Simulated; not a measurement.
Runs of the program on SbAs. It takes space group R3m (No. 160, trigonal). Conventional cell: a = 4.065 Å, b = 4.065 Å, c = 11.150 Å, α = 90.00°, β = 90.00°, γ = 120.00°. Sb (site symmetry 3m) is surrounded by 3 As at 2.73 Å. As (site symmetry 3m) is surrounded by 3 Sb at 2.73 Å. The cell is a database's computed one.

```tsv
screening (1/Å)	gap on the mesh (eV)	pressure (GPa)	largest force (eV/Å)
0.6	0.19	-0.3	(a)
0.3	-	-1.1	(c)
0.4	-	-0.8	0.27
0.15	0.30	-1.4	0.38
0.1	(b)	-1.5	(d)
0.2	0.23	-1.3	0.36
```

Alike in all rows: task single point; level HSE06 form with a typed share of exact exchange; potentials or basis built-in PAW; no spin polarisation; cell as given; k mesh 4 × 4 × 4; cutoff (eV) 420; smearing fermi-dirac 0.05 eV; the mesh is coarse, so values aren't converged.

Estimate the missing entries.

(a) 0.20; (b) 0.41; (c) 0.31; (d) 0.40.

Caveats: all runs use coarse meshes; the PAW data sets come from PBE, with cores solved anew for the run's functional, which leaves a small shift of forces and pressure; the thresholds are loose for stress; spin-orbit coupling is left out, which moves the levels of the heavy elements (some runs).

A k mesh can miss the band edges, and the runs leave out spin-orbit coupling on As, Sb.

Runs at the PBE level aren't shown here.

Run times: 6 timed runs behind this (inputs of 2 atoms) needed 14 to 17 s of wall time each (median 16 s), on 2 threads of Arm Neoverse V2. Launch command: `dft run input.yaml --threads 2 --pin off --max-ram 5632MiB --backend cpu --events-out ev --progress --plain --runs-dir out`. The hosts were shared, so the times are rough. The program was a development build.
